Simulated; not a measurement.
The system is Co.

```
CELL_PARAMETERS angstrom
2.47200 0.00000 0.00000
-1.23600 2.14081 0.00000
0.00000 0.00000 4.02114
ATOMIC_POSITIONS crystal
Co 0.66667 0.33333 0.75000
Co 0.33333 0.66667 0.25000
```

Base run:

| Property | Result |
| --- | --- |
| Program | unnamed code |
| Functional | PBE |
| Potentials or basis | built-in PAW |
| Cutoff | 420 eV (not typed: the program's choice for these potentials) |
| k mesh | 10 × 10 × 6 |
| Occupations | fermi-dirac, width 0.05 eV |
| Spin | collinear spin, ferromagnetic start |
| Starting moments | [1.5, 1.5] μB |
| Fixed moment | 3 μB |

Its results: pressure 3.0 GPa; site moments Co +1.58 μB.

**Question.** The run is repeated on the same cell with these changes: fixed moment from 3 μB to 5 μB; moments at the start from [1.5, 1.5] to [2.5, 2.5]. What comes out?

**Answer.** Pressure 29.2 GPa; site moments Co +2.41 μB.

Caveats: the total moment is fixed, so each spin has its own Fermi level; the thresholds are loose for stress; the pressure on the cell as given is tens of GPa (some runs).

Of two timed runs behind this (PBE single point; inputs of 2 atoms), the shorter took 2.8 s of wall time and the longer 3.3 s, on 2 threads of Arm Neoverse V1. The hosts were shared, and the program was a development build.
